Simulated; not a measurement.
Clean, relaxed (101) surface of MoS$_{2}$, space group R3m (No. 160) (top face towards +c; atoms held fixed, by place in the list: 1, 2, 3, 4, 5):

```yaml
crystal:
  lattice:
    - [3.14312, 0.00000, 0.00000]
    - [-1.57156, 6.34846, 0.00000]
    - [0.00000, 0.00000, 23.50892]
  atoms:
    - { symbol: S, position: [0.14191, 0.28382, 0.36156] }
    - { symbol: S, position: [0.89899, 0.79798, 0.38051] }
    - { symbol: Mo, position: [0.53064, 0.06129, 0.40924] }
    - { symbol: S, position: [0.67255, 0.34510, 0.47616] }
    - { symbol: S, position: [0.42963, 0.85926, 0.49511] }
    - { symbol: Mo, position: [0.06145, 0.12298, 0.52479] }
    - { symbol: S, position: [0.20595, 0.41215, 0.59276] }
    - { symbol: S, position: [0.95910, 0.91835, 0.61209] }
    - { symbol: Mo, position: [0.59097, 0.18212, 0.63348] }
```

These are results of DFT PBEsol, scalar-relativistic, plane waves, PAW, not measurements. Cutoff 420 eV; k points 9×4×1 on the computed 9-atom cell (Γ-centred); Gaussian smearing, width 0.05 eV; no spin polarisation. A dipole correction removes the field between periodic images along c.

CO is put at the hollow (S-S-S) at (0.79, 0.58) site, one adsorbate per 20.0 Å², and relaxed. The adsorption energy is E(slab + adsorbate) − E(slab) − E(free adsorbate, spin-polarised where open-shell). Heights count from the highest slab atom after relaxation. Bonded neighbours lie within 1.25 times the sum of covalent radii (1.35 for H) and, on that scale, within 12 % of the closest. With the adsorbate the cell is lengthened along c to keep the vacuum.

Q: How strongly does it bind, and where does its anchoring atom end?

A: -2.29 eV; at (0.54, 0.07), 1 bonded neighbour (Mo).

Q: How high does its anchoring atom sit over the highest slab atom, and what is the shortest contact with the surface?

A: 1.90 Å; C–Mo 2.01 Å.

Q: The clean face has a work function of 4.04 eV. How does the adsorbate change it?

A: By +1.36 eV.

Q: Does the adsorbate stay in one piece?

A: Yes.

Each end is the local minimum or symmetric point that its start leads to. This ideal cut is polar: the work functions of its two faces differ by 2.2 eV. Real polar faces reconstruct or get covered, and then bind electron donors or acceptors far more weakly. The slab is only 6.5 Å thick, so the energies aren't converged with thickness.

Spin polarisation was left out, and a magnetic state may lie lower.

Wall times, where recorded: PBEsol relaxation (5 runs, 2 to 11 atoms), 42 s to 15 min each on 1 to 2 threads; PBEsol cell relaxation (3 atoms), 5.3 min on one thread. They ran on Intel Xeon 6975P-C (Granite Rapids) or Intel Xeon at 2.5 GHz (Skylake/Cascade Lake), where recorded. Launch command of the longest: `dft run input.yaml --threads 2 --pin off --max-ram 5120MiB --backend cpu --events-out ev --progress --plain --runs-dir out`. Each time covers all that its run computed. Some hosts were shared with other jobs. The program was a development build.
